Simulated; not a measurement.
MgO: the effect of functional

MgO:

```
Mg O
1.0
     2.97668    0.00000    0.00000
    -1.48834    2.57788    0.00000
     0.00000    0.00000    2.71494
Mg O
1 1
Direct
  0.00000 0.00000 0.00000
  0.33333 0.66667 0.50000
```

Measurements of this composition are mostly on another form, of space group No. 225.

The cell isn't the ideal one: volume scaled by 1.04.

Alike in all runs:

```yaml
Program: an electronic-structure code
Task: single point
Potentials_or_basis: all-electron LAPW, scalar-relativistic
Basis_error_allowed: 0.001 eV/atom
k_mesh: 10 × 10 × 10
Occupations: fermi-dirac, width 0.05 eV
Spin: no spin polarisation
```

```csv
functional,cutoff,gap on the mesh (eV),pressure (GPa)
LDA,286 eV (chosen from the basis error),2.67,-13.5
PBEsol,286 eV (chosen from the basis error),2.65,-8.5
r2SCAN,287 eV (chosen from the basis error),?,?
```

Task: What does the run with functional r2SCAN give?

Result: gap on the mesh 3.49 eV; pressure -10.1 GPa.

A k mesh can miss the band edges.

Wall times with 2 atoms in the input: LDA single point, 7.5 s; PBEsol single point, 7.8 s; r2SCAN single point, 10 s. They ran on one thread of Intel Xeon Platinum 8488C (Sapphire Rapids). The times give a sense of scale, and aren't a controlled comparison. The hosts were shared with other jobs. The program was a development build.
